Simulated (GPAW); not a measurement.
Crystal: BeS.

```
S Be
1.0
     0.00000    2.42500    2.42500
     2.42500    0.00000    2.42500
     2.42500    2.42500    0.00000
S Be
1 1
Direct
  0.75000 0.75000 0.75000
  0.00000 0.00000 0.00000
```

```yaml
Program: GPAW 26.7.0
Task: relaxation of cell and atoms
Functional: PBE
Potentials_or_basis: GPAW PAW data sets (gpaw-data 1.2.1)
Cutoff: 800 eV
Basis: pw
k_mesh: 9 × 9 × 9
Occupations: fermi-dirac, width 0.05 eV
Spin: no spin polarisation
```

At the start: pressure 2.2 GPa; volume 14.26 Å³/atom.

**Question.** How do energy, volume and symmetry change on relaxing?

**Answer.** Over 3 steps the energy falls by 2.4 meV/atom and the volume is 14.59 Å³/atom (+2.3 %); space group F-43m (No. 216, to 0.05 Å).

The path:
```
step  energy change (eV)  largest force (eV/Å)  pressure (GPa)  volume (Å³)
   1              0.0000                0.0000            2.24        28.52
   2             -0.0016                0.0000            1.81        28.64
   3             -0.0047                0.0000            0.04        29.17
```

Final structure:
```
S Be
1.0
     0.00000    2.44338    2.44338
     2.44338    0.00000    2.44338
     2.44338    2.44338    0.00000
S Be
1 1
Direct
  0.75000 0.75000 0.75000
  0.00000 0.00000 0.00000
```

Caveat: the real-space grid changes only in steps as the cell moves.

Time and hardware: the PBE cell relaxation behind this (2 atoms in its input) took 35 s of wall time on one thread of Arm Neoverse V1. The host was shared, so the time is rough.
